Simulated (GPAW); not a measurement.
FeCu:

```
CELL_PARAMETERS angstrom
1.43827 -1.98793 0.00000
1.43827 1.98793 0.00000
0.00000 0.00000 4.13814
ATOMIC_POSITIONS crystal
Cu 0.50000 0.50000 0.50000
Fe 0.00000 0.00000 0.00000
```

The cell comes from a database or a generator and needn't be the stable form of this composition.

Base run:

| Item | Value |
| --- | --- |
| Program | GPAW 26.7.0 |
| Functional | LDA |
| Potentials or basis | the program's PAW data sets (release 1.2.1) made for this functional |
| Cutoff | 600 eV |
| Basis | pw |
| k mesh | 9 × 9 × 5 |
| Occupations | fermi-dirac, width 0.05 eV |
| Spin | no spin polarisation |

Its results: band gap on the k mesh none (metal or under the smearing width); pressure -23.1 GPa.

Q: The run is repeated on the same cell with these changes: spin from no spin polarisation to collinear spin, antiferromagnetic start. What comes out?

A: Band gap on the k mesh none (metal or under the smearing width); pressure -14.7 GPa; net moment -2.40 μB per cell; site moments Cu -0.07; Fe -2.31 μB.

Caveats: with these Cu and Au data sets, volumes or pressures lay over 1.5 % or 2 GPa off other programs in two to four cells of ten.

Cost: of two timed runs behind this (LDA single point; inputs of 2 atoms), the shorter needed 31 s of wall time and the longer 58 s, on one thread of Arm Neoverse V2. The hosts were shared with other jobs.
